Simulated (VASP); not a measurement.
TiSe2 under changes of volume

One of the cells (22.104 Å³/atom); the others are scaled copies at fixed shape and fractional positions:

```
Se Ti
1.0
     3.55942    0.00000    0.00000
    -1.77971    3.08255    0.00000
     0.00000    0.00000    6.04376
Se Ti
2 1
Direct
  0.66667 0.33333 0.74480
  0.33333 0.66667 0.25520
  0.00000 0.00000 0.00000
```

- Program: VASP 6.6.1
- Functional: PBEsol
- Potentials or basis: VASP PAW PBE potentials, release 64 (Se, Ti_sv)
- Cutoff: 520 eV
- k mesh: 9 × 9 × 5
- Occupations: fermi-dirac, width 0.05 eV
- Spin: no spin polarisation

```tsv
volume (Å³/atom)	energy over the lowest point (meV/atom)	pressure (GPa)	largest force (eV/Å)
20.371	7.48	3.4	0.589
20.804	?	?	?
21.237	0.00	-0.5	0.132
22.104	11.60	-3.7	0.263
22.538	23.40	-5.0	0.440
22.971	38.64	-6.2	0.605
```

What does the run at 20.804 Å³/atom give?

Energy over the lowest point 1.10 meV/atom; pressure 1.3 GPa; largest force 0.353 eV/Å.

Worked out: A Birch-Murnaghan fit of order 3 (a polynomial in V^(-2/3)) to the other rows has its minimum at 21.11 Å³/atom with B0 = V·E''(V) = 88 GPa and B' = 4.2 at fixed shape and positions, which overstates the stiffness. It gives 1.10 meV/atom at 20.804 Å³/atom, against the run's 1.10, and -dE/dV = 1.3 GPa, against 1.3.

Energies are extrapolated to zero smearing.

Caveats: the PAW data sets were made with another functional, which shifts forces and pressure a little; this functional lacks dispersion, which binds the layers, so the pressure and a relaxed spacing across them are unreliable.

Run times: 6 timed runs behind this (PBEsol equation of state; inputs of 3 atoms) took 91 s to 1.8 min of wall time each (median 1.7 min), on one MPI rank of AMD EPYC 7R43 (Zen 3). Launch command: `mpirun -np 1 vasp_std > vasp.out`. The hosts were shared, so the times are rough.
